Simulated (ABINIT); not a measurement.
Crystal: Sr3SnO.

```
Sn Sr O
1.0
     5.12000    0.00000    0.00000
     0.00000    5.12000    0.00000
     0.00000    0.00000    5.12000
Sn Sr O
1 3 1
Direct
  0.00000 0.00000 0.00000
  0.50000 0.50000 0.00000
  0.50000 0.00000 0.50000
  0.00000 0.50000 0.50000
  0.50000 0.50000 0.50000
```

Base run:

| Quantity | Value |
| --- | --- |
| Program | ABINIT 10.8.3 (patched build) |
| Functional | PBE |
| Potentials or basis | JTH PAW PBE v2.0 |
| Cutoff | 626 eV |
| k mesh | 5 × 5 × 5 |
| Occupations | fermi-dirac, width 0.05 eV |
| Spin | no spin polarisation |

Its results: band gap on the k mesh none (metal or under the smearing width); pressure 1.3 GPa.

Question: The run is repeated on the same cell with these changes: functional from PBE to revPBE. What comes out?

Answer: Band gap on the k mesh none (metal or under the smearing width); pressure 2.7 GPa.

revPBE binds less tightly than PBE, so the same cell stands under more pressure.

Caveats: spin-orbit coupling is left out, which moves the levels of the heavy elements; the PAW data sets were made with another functional, which shifts forces and pressure a little (some runs).

Wall-clock times with 5 atoms in the input: revPBE band structure, 6 min; PBE band structure, 7.8 min. They ran on one thread of Arm Neoverse V1. Launch command: `abinit run.abi > log 2>&1`. Each time covers all that its run computed. The hosts were shared with other jobs.
